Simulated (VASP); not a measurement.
Wanted: the native input for a VASP 6.6.1 run.

```yaml
Task: single point
Functional: PBEsol
Potentials_or_basis: VASP PAW PBE potentials, release 64 (Mg, Ge_d)
Cutoff: 520 eV
k_mesh: 6 × 6 × 6
Occupations: gaussian, width 0.1 eV
Spin: no spin polarisation
Dipole_correction: no
Further_INCAR_settings: ALGO = Normal; EDIFF = 1e-06; NBANDS = 15
```

The structure of MgGe lies in POSCAR:

```
MgGe
1.0
    0.0000000000      2.7752307617      2.7752307617
    2.7752307617      0.0000000000      2.7752307617
    2.7752307617      2.7752307617      0.0000000000
Mg Ge
1 1
Direct
    0.0000000000      0.0000000000      0.0000000000
    0.5000000000      0.5000000000      0.5000000000
```

The cell comes from a database or a generator and needn't be the stable form of this composition.

The cell isn't the ideal one: Sn replaced by Ge, lengths x 0.959, strained and moved within the space group.

One way to write it, as run:

INCAR

```
PREC = Accurate
ENCUT = 520
EDIFF = 1E-6
ISMEAR = 0
SIGMA = 0.1
LREAL = False
LASPH = True
NELM = 100
ALGO = Normal
ISIF = 2
LWAVE = False
LCHARG = False
GGA = PS
NBANDS = 15
```

KPOINTS

```
Automatic mesh
0
Gamma
  6 6 6
```

Potentials or basis: VASP PAW PBE potentials, release 64 (Mg, Ge_d).

The run is started by

```bash
$ cat potpaw_PBE.64/Mg/POTCAR potpaw_PBE.64/Ge_d/POTCAR > POTCAR
$ mpirun -np 1 vasp_std > vasp.out
```

Results of the run:

```json
{
  "Pressure": "-0.4 GPa",
  "Band gap on the k mesh": "none (metal or under the smearing width)"
}
```

Caveat: the PAW data sets were made with another functional, which shifts forces and pressure a little.

Wall time 11 s on 1 thread of Intel(R) Xeon(R) Platinum 8488C (Sapphire Rapids), with other jobs on the host, peak memory 0.16 GiB.
